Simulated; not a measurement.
SiC: from supercell energies to defect levels (Li interstitial)

Method: DFT PBE, scalar-relativistic, plane waves, PAW. (420 eV cutoff, 3×3×3 k-mesh, Gaussian smearing of 0.01 eV, collinear spin in charge 0 alone)

Host crystal, relaxed:

```yaml
crystal:
  lattice:
    - [0.00000, 2.18986, 2.18986]
    - [2.18986, 0.00000, 2.18986]
    - [2.18986, 2.18986, 0.00000]
  atoms:
    - { symbol: Si, position: [0.25000, 0.25000, 0.25000] }
    - { symbol: C, position: [0.00000, 0.00000, 0.00000] }
```

The Li interstitial was set at (0.500, 0.500, 0.500) of the host cell, in a supercell of 16 sites (168 Å³), relaxed at fixed cell in each charge q. The host's Kohn–Sham gap is 1.37 eV and its static dielectric constant 10.4 (mean). For each charge: the supercell's free energy over the neutral one with q electrons exchanged at the valence band top, F(q) − F(0) + qE_v; the image-charge term; and the term that aligns the potential far from the defect with the host's.

```json
{"q": "+1", "F(q) − F(0) + qE_v (eV)": "-2.573", "image charge (eV)": "0.363", "alignment (eV)": "0.374"}
{"q": "0", "F(q) − F(0) + qE_v (eV)": "0.000", "image charge (eV)": "0.000", "alignment (eV)": "0.000"}
```

**Question.** Add the terms and find the levels between neighbouring charges, ε(q/q′) = [A(q′) − A(q)]/(q − q′), with and without the two corrections.

**Answer.** A(q): -1.836 eV for +1, 0.000 eV for 0.
```tsv
level	corrected (eV over E_v)	uncorrected (eV)
(+1/0)	1.84	2.57
```

As a check, a point charge in a simple cubic cell of this volume has q²αe²/(2εL) = 0.356 q² eV (e² = 14.40 eV Å, α = 2.837, L = 5.52 Å); the shape of the real cell can change it somewhat. The term grows as q², so it pushes donor levels down and acceptor levels up. The program doubts the alignment for q = +1, so levels beside it are uncertain by about that term.

**Question.** Which of these charges is lowest with the Fermi level at the valence band top, at mid-gap and at the conduction band bottom?

**Answer.** The line A(q) + qE_F that lies lowest gives the charge: +1 at E_F = 0.00 eV, +1 at E_F = 0.69 eV, +1 at E_F = 1.37 eV. (+1/0) falls outside this Kohn–Sham gap, so the change of charge isn't reached within it; the real gap is usually wider and may hold a localised level, while a level that comes from a carrier in the host's bands only marks the band edge and moves with it. In charge 0 the cell has partly filled levels, from a carrier spread over the host's bands, a defect level that the small cell broadens into a band, or a degenerate defect level that the symmetric start can't split, so the levels beside it are doubtful. In charge 0 the extra carrier may sit in the host's bands, sampled away from their edge; a term of -0.46 eV would put the level beside it at that edge (it also undoes corrections that don't apply to a spread carrier) and isn't included above. Charges beyond those computed could lie lower near the band edges.

**Question.** The neutral defect forms at 3.96 eV with atoms taken from and returned to the elements. What are the formation energies at those three Fermi levels, and what share of sites would hold the defect at 1200 K with E_F at mid-gap, if the host still stood at that temperature?

**Answer.** E_f = E_f(0) + A(q) + qE_F = 2.12, 2.81, 3.49 eV. In the dilute limit the share is exp(−E_f/k_BT) = exp(−2.807/0.1034) = 1.6×10⁻¹², leaving out degeneracy and vibrational entropy. This is the Li-rich limit; a poorer supply of Li, or a competing compound of it, raises E_f. The small cell and the narrow Kohn–Sham gap leave errors of tenths of an eV or more, which change the share by orders of magnitude.

Time and hardware: 6 of the runs behind this needed 0.99 to 17 s of wall time each (median 2.9 s), on 1 to 4 threads of AMD EPYC 7R43 (Zen 3) or Arm Neoverse V1 (where recorded). For example: PBE single point (16 atoms), 0.99 s on 4 threads; PBE relaxation (2 runs, 17 atoms), 4.5 to 17 s each on 4 threads. Launch command of the longest: `dft run input.yaml --threads 4 --pin off --max-ram 10240MiB --backend cpu --events-out ev --progress --plain --runs-dir out`. The times give a sense of scale, and aren't a controlled comparison. Some machines were shared, and the program was a development build.
